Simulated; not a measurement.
LaZn: the change of pressure with volume per atom

Results calculated with an electronic-structure code, not measured. Periodic Kohn-Sham DFT of a crystal at fixed atoms; pressure and stress are positive in compression; the energy is the free energy less that of spherical unpolarised free atoms; site moments are those in the method's own spheres, positive along +z.

Cell of the first row (space group Pm-3m, No. 221):
```
cell vectors (Å)
   3.6993     0.0000     0.0000
   0.0000     3.6993     0.0000
   0.0000     0.0000     3.6993
atoms (fractions of the cell vectors)
La  0.50000  0.50000  0.50000
Zn  0.00000  0.00000  0.00000
```

Settings of every row: method frozen-core PAW; functional PBE; relativity scalar; k mesh 11x11x11; filling fermi-dirac; smearing width 0.05 eV; wave cutoff 420 eV; paw set soft_2.

Atom start moment: 0 on all atoms.

Limits: no spin-orbit coupling on heavy atoms.

| row | volume per atom (Å³) | pressure (GPa) |
| --- | --- | --- |
| 1 | 25.313 | 2.656 |
| 2 | 25.84 | 1.526 |
| 3 | 26.367 | ? |
| 4 | 26.895 | -0.426 |
| 5 | 27.422 | -1.266 |

Question: what pressure should row 3 give?

Worked fit of pressure. Take u = (V_r/V)^(2/3) − 1 with V_r = 26.367 Å³ an atom, which is twice the finite (Eulerian) strain; such expansions in the strain, on which the Birch-Murnaghan equation of state is built, carry the rest volume and the bulk modulus. The shown rows have u = 0.02757, 0.01355, -0.01313, -0.02582. Least squares give pressure = 0.5026 + 73.133 × u + 180.1 × u² GPa; a straight line predicts inner rows, each left out in turn, worse (root mean square 0.074 against 0.0015 GPa). The rows lie off it by 0.000, -0.001, 0.001, 0.000. The pressure vanishes at u = -0.0070, or V = 26.65 Å³ an atom, and there the bulk modulus at fixed shape and fractions is B = −V dP/dV = (2/3)(1 + u) dP/du = 46.7 GPa. The withheld row has u = 0, so the fit gives 0.5026 + 73.133 × (0) + 180.1 × (0)² = 0.503 GPa.

The calculation gave 0.503 GPa. The fit meets it to the printed digit.

Cost: 5 timed runs behind this (inputs of 2 atoms) needed 4.2 to 14 s of wall time each (median 4.3 s), on one thread (processor not recorded). The program was a development build.
